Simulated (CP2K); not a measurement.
## SiRu under changes of volume

One of the cells (12.399 Å³/atom); the others are scaled copies at fixed shape and fractional positions:

```
Ru Si
1.0
     2.91612    0.00000    0.00000
     0.00000    2.91612    0.00000
     0.00000    0.00000    2.91612
Ru Si
1 1
Direct
  0.00000 0.00000 0.00000
  0.50000 0.50000 0.50000
```

The cell comes from a database or a generator and needn't be the stable form of this composition.

| Property | Result |
| --- | --- |
| Program | CP2K 2026.2 |
| Functional | PBEsol |
| Potentials or basis | POTENTIAL_UZH Ru GTH-PBE-q16, Si GTH-PBE-q4; TZVP-MOLOPT-PBE-GTH basis |
| Density cutoff | 6123 eV |
| k mesh | 9 × 9 × 9 |
| Occupations | fermi-dirac, width 0.05 eV |
| Spin | no spin polarisation |

```csv
volume (Å³/atom),energy over the lowest point (meV/atom),pressure (GPa)
11.655,?,?
11.903,25.11,14.7
12.151,7.63,8.0
12.399,0.00,2.0
12.647,1.22,-3.4
12.895,10.35,-8.3
13.143,26.55,-12.6
```

Problem. What does the run at 11.655 Å³/atom give?

Solution. Energy over the lowest point 53.51 meV/atom; pressure 22.1 GPa.

Worked out: A Birch-Murnaghan fit of order 3 (a polynomial in V^(-2/3)) to the other rows has its minimum at 12.49 Å³/atom with B0 = V·E''(V) = 276 GPa and B' = 4.6. It gives 53.63 meV/atom at 11.655 Å³/atom, against the run's 53.51, and -dE/dV = 22.3 GPa, against 22.1.

Energies are extrapolated to zero smearing.

Caveats: the potentials were made for another functional, which shifts forces and pressure; the basis of atomic orbitals isn't converged, which shifts pressures, moduli and gaps.

Cost: 7 timed runs behind this (PBEsol single point; inputs of 2 atoms) needed 51 to 65 s of wall time each (median 54 s), on one thread of AMD EPYC 7R43 (Zen 3). Launch command: `OMP_NUM_THREADS=1 cp2k.psmp -i siru_eos.inp -o siru_eos.out`. The hosts were shared with other jobs.
